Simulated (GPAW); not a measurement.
WSeS, a slab with vacuum:

```xyz
6
Lattice="3.2478 0.0000 0.0000 -1.6239 2.8127 0.0000 0.0000 0.0000 22.7734" Properties=species:S:1:pos:R:3 pbc="T T T"
W     0.0000    1.8751   10.2781
W     0.0000    0.0000    3.4285
Se    0.0000    0.0000    8.5902
Se    0.0000    0.0000   11.9647
S     0.0000    1.8751    4.9669
S     0.0000    1.8751    1.8912
```

Base run:

```yaml
Program: GPAW 26.7.0
Functional: LDA
Potentials_or_basis: the program's PAW data sets (release 1.2.1) made for this functional
Cutoff: 600 eV
Basis: pw
k_mesh: 6 × 6 × 1
Occupations: fermi-dirac, width 0.05 eV
Spin: no spin polarisation
```

Its results: band gap on the k mesh 0.80 eV, direct; largest force 0.438 eV/Å.

Q: The run is repeated on the same cell with these changes: functional from LDA to r2SCAN; potentials or basis from the program's PAW data sets (release 1.2.1) made for this functional to GPAW PAW data sets (gpaw-data 1.2.1). What comes out?

A: Band gap on the k mesh 0.88 eV, direct; largest force 0.028 eV/Å.

Caveats: spin-orbit coupling is left out, which moves the levels of the heavy elements; the PAW data sets were made with another functional, which shifts forces and pressure a little (some runs).

Not every run made on this cell is shown here.

Wall-clock times with 6 atoms in the input: LDA band structure, 5.5 min; r2SCAN band structure, 12 min. They ran on one thread of Intel Xeon Platinum 8488C (Sapphire Rapids). The times give a sense of scale, and aren't a controlled comparison. The hosts were shared with other jobs, which can slow a run.
